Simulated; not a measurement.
# Sb: one input, then a changed one

The cell is COD entry 1539203, as deposited and not checked against the literature; nothing was relaxed.

First run: DFT, r2SCAN, all-electron LAPW, scalar-relativistic.

Command: `dft run input.yaml --threads 1 --pin off --max-ram 2048MiB --backend cpu --events-out ev --progress --plain --runs-dir out` The run took 14 s on 1 thread of Intel(R) Xeon(R) 6975P-C (Granite Rapids), on a shared host, peak memory 0.48 GiB.

```yaml
crystal:
  lattice:
    - [3.3690001795, 0.0, 0.0]
    - [-1.6845000898, 2.9176397408, 0.0]
    - [0.0, 0.0, 5.33]
  atoms:
    - { symbol: Sb, position: [0.3333333333, 0.6666666667, 0.25] }
    - { symbol: Sb, position: [0.6666666667, 0.3333333333, 0.75] }
kpoints:
  mp_grid: { grid: [12, 12, 7] }
  band_path:
    path:
      - [0.0, 0.0, 0.0]
      - [0.5, 0.0, 0.0]
      - [0.3333333333, 0.3333333333, 0.0]
      - [0.0, 0.0, 0.0]
      - [0.0, 0.0, 0.5]
      - [0.5, 0.0, 0.5]
      - [0.3333333333, 0.3333333333, 0.5]
      - [0.0, 0.0, 0.5]
      - [0.5, 0.0, 0.5]
    npoints: 5
scf:
  occupations: { method: fermi_dirac, width: 0.05 }
hamiltonian:
  xc: r2scan
  pseudopotentials: { kind: all_electron, lapw: { basis_error: 0.0005 } }
output:
  forces: true
  stress: true
  eigenvalues: true
```

Result: converged; pressure 2.30 GPa; no gap on the k mesh; 8 SCF iterations.

Spin–orbit coupling is left out, though it moves levels of the heavy atoms by tenths of an eV or more.

A second run of a changed input logged this at its end:

```
Error: YAML parse error: `scf.occupations.method` is required: fixed only where the cell keeps a band gap throughout the run, explicit beside scf.occupations.values (under evaluate: without them), else a smearing such as fermi_dirac (scf.occupations.width is optional; its entry in the input reference gives the default)
```

Task: What was wrong with the input?

Result: No occupation method, by this change (others could give a like log):
```diff
@@ -22,5 +22,5 @@
     npoints: 5
 scf:
-  occupations: { method: fermi_dirac, width: 0.05 }
+  max_iter: 50
 hamiltonian:
   xc: r2scan
```
